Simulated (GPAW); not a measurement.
Runs of GPAW 26.7.0 on TiAl3. Symmetry: I4/mmm, No. 139, tetragonal system. The conventional cell has a = 3.822 Å, b = 3.822 Å, c = 8.561 Å, α = 90.00°, β = 90.00°, γ = 90.00°. Around Ti (site symmetry 4/mmm) lie 12 Al at 2.70 to 2.87 Å. Al (site symmetry -4m2) is surrounded by 8 Al at 2.70 to 2.87 Å and 4 Ti at 2.87 Å. Al (site symmetry 4/mmm) is surrounded by 4 Ti at 2.70 Å and 8 Al at 2.87 Å. The cell comes from a database or a generator and needn't be the stable form of this composition.

```tsv
task	level	potentials or basis	cell	k mesh	cutoff (eV)	maxiter	optimizer	fmax	max steps	band path	mesh quality	gap on the mesh (eV)	pressure (GPa)
single point	PBE	GPAW PAW data sets (gpaw-data 1.2.1), pw	as given	8 × 8 × 8	500	120	-	-	-	-	not flagged	none	(a)
relaxation of cell and atoms	PBE	GPAW PAW data sets (gpaw-data 1.2.1), pw	relaxed	6 × 6 × 6	600	150	BFGS	0.02 eV/Å	40	-	coarse	none	0.0
single point	PBEsol	PAW data sets generated in the run's folder for this functional, pw	as given	10 × 10 × 10	600	150	-	-	-	-	not flagged	none	-0.4
band structure	LDA	the program's PAW data sets (release 1.2.1) made for this functional, pw	as given	7 × 7 × 7	600	150	-	-	-	GXYSGZS1NPY1Z,XP	not flagged	-	-3.4
band structure	PBEsol	PAW data sets generated in the run's folder for this functional, pw	as given	7 × 7 × 7	600	150	-	-	-	GXYSGZS1NPY1Z,XP	not flagged	-	-0.4
```

Alike in all rows: no spin polarisation; smearing fermi-dirac 0.05 eV.

Q: Fill in the values left out.

A: (a) 2.3.

Caveats: some runs use coarse meshes; the cutoff is short for stress and forces, so pressures can be off by a GPa or more (some runs); the real-space grid changes only in steps as the cell moves (some runs).

A k mesh can miss the band edges.

A gap of «none» marks a metal or a gap under the smearing width.

Not every run made on this cell is shown here.

Wall times with 4 atoms in the input: PBE single point, 80 s; PBE cell relaxation, 1.8 min; LDA band structure, 2 min; PBEsol single point, 2.2 min; PBEsol band structure, 2.3 min. They ran on one thread of Arm Neoverse V2 or Intel Xeon at 2.3 GHz. This isn't a like-for-like benchmark. The hosts were shared with other jobs, which can slow a run.
